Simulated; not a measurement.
Runs of the program on K. It takes space group Im-3m (No. 229, cubic). Conventional cell: a = 5.395 Å, b = 5.395 Å, c = 5.395 Å, α = 90.00°, β = 90.00°, γ = 90.00°.

| level | cutoff (eV) | gap on the mesh (eV) | pressure (GPa) | relaxed volume (Å³/atom) |
| --- | --- | --- | --- | --- |
| revPBE | 420 | none | 0.0 | (b) |
| RPBE | 420 | none | 0.0 | 80.30 |
| BLYP | 420 | none | 0.0 | 75.37 |
| PBEsol | 420 | none | 0.0 | 70.96 |
| LDA | 420 | none | 0.0 | 64.08 |
| r2SCAN | 500 | none | 0.0 | (a) |

Alike in all rows: task relaxation of cell and atoms; potentials or basis built-in PAW; no spin polarisation; cell relaxed; k mesh 7 × 7 × 7; smearing fermi-dirac 0.05 eV.

Task: Estimate the missing entries.

Result: (a) 76.33; (b) 78.52.

Caveats: the plane-wave basis is chosen anew once the cell has moved, so the energies of steps on either side of that aren't comparable; the PAW data sets come from PBE, with cores solved anew for the run's functional, which leaves a small shift of forces and pressure; the volume moved by over 15 % (some runs).

A gap of «none» marks a metal or a gap under the smearing width.

Runs at the PBE level aren't shown here.

Time and hardware: 6 timed runs behind this needed 1.3 to 6.1 s of wall time each (median 2.5 s), on 2 threads of Arm Neoverse V2. Of these: revPBE cell relaxation, 1.3 s; BLYP cell relaxation, 2.3 s; PBEsol cell relaxation, 2.7 s; r2SCAN cell relaxation, 6.1 s. Each time covers all that its run computed. The hosts were shared, and the program was a development build.
